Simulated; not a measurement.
BaPd2As2

Level of theory: DFT, PBE with spin–orbit coupling, two-component spinors; plane waves to 420 eV with PAW datasets, 6×6×6 k-mesh, Gaussian smearing of 0.05 eV. The datasets are the program's generated set soft_2.

```
CELL_PARAMETERS angstrom
4.38920 0.00000 0.00000
0.00000 4.38920 0.00000
0.00000 0.00000 5.83124
ATOMIC_POSITIONS crystal
As 0.50000 0.50000 0.73255
As 0.50000 0.50000 0.26745
Ba 0.00000 0.00000 0.00000
Pd 0.50000 0.00000 0.50000
Pd 0.00000 0.50000 0.50000
```

The chain of runs began from a structure of the Materials Project database, expanded in volume; all values here are this work's own. Such entries can be computed or ordered models and not known phases.

The cell is relaxed to zero pressure at this level.

The cell has space group P4/mmm (read at 0.01 Å). In it the stress is -0.02, -0.02, -0.05, 0.00, 0.00, 0.00 GPa and the largest force component 0.000 eV/Å. Each change below starts from this cell, without further relaxation. Stress is in GPa, positive in compression, in the order xx, yy, zz, yz, xz, xy; energies are counted from the cell above and are free energies with the smearing's entropy, which match forces and stress in a metal.

What happens when atom 2 (As) is moved by 0.12 Å along z?

The energy changes by 47.8 meV per cell, and the force on it along the shift is -0.800 eV/Å (−F/u = 6.67 eV/Å²). Stress: 1.43, 1.43, 2.51, 0.00, 0.00, 0.00.
```
atom  Fx (eV/Å)     Fy      Fz
 As1      0.000  0.000   0.517
 As2      0.000  0.000  -0.800
 Ba3      0.000  0.000   0.008
 Pd4      0.000  0.000   0.138
 Pd5      0.000  0.000   0.138
```
In a harmonic crystal the energy would rise by −½F·u = ½ × 6.67 × 0.12² eV = 48.0 meV, which matches.

What stress follows from an engineering strain of 2 % in zz, atoms carried along?

-1.19, -1.19, -2.09, 0.00, 0.00, 0.00 GPa; the energy changes by 15.3 meV per cell.
```tsv
atom	Fx (eV/Å)	Fy	Fz
As1	0.000	0.000	-0.254
As2	0.000	0.000	0.254
Ba3	0.000	0.000	0.000
Pd4	0.000	0.000	0.000
Pd5	0.000	0.000	0.000
```
The change of the stress over the strain gives a clamped-atom stiffness of about 102 GPa for this component, a secant value that lies under the elastic constant in tension and over it in compression, by several per cent for each per cent of strain.
In a harmonic crystal the energy would rise by V(½Cε² − σ₀ε), with σ₀ the stress of the unstrained cell, = 15.0 meV, which matches.

Displacing one arsenic atom towards its partner across the palladium plane produces a stiff, nearly harmonic response. Most of the balancing force falls on the other arsenic (0.517 eV/Å) and much less on each palladium (0.138 eV/Å). This suggests strong As–As coupling along the axis, where the contacts lie head-on while the Pd–As bonds are inclined. Because periodic images move together, the force combines contacts within and between the layers and doesn't by itself establish an As–As bond. The tiny force on barium fits its largely ionic role, but may also reflect cancellation between radial and transverse terms.

Stretching the axis also creates considerable in-plane tension, as expected for a network of inclined Pd–As bonds. The arsenic atoms are then drawn back towards the palladium plane, so internal relaxation would soften the clamped axial response. The forces on barium and palladium vanish here by symmetry, not through weak bonding. These restoring responses don't settle the competition with the ThCr2Si2-type polymorph.

Cost: 3 timed runs behind this (inputs of 5 atoms) took 39 s to 3.5 min of wall time each, on 4 threads of Arm Neoverse V2. Launch command: `dft run input.yaml --threads 4 --pin off --max-ram 7168MiB --backend cpu --events-out ev --progress --plain --runs-dir out`. The hosts were shared with other jobs. The program was a development build.
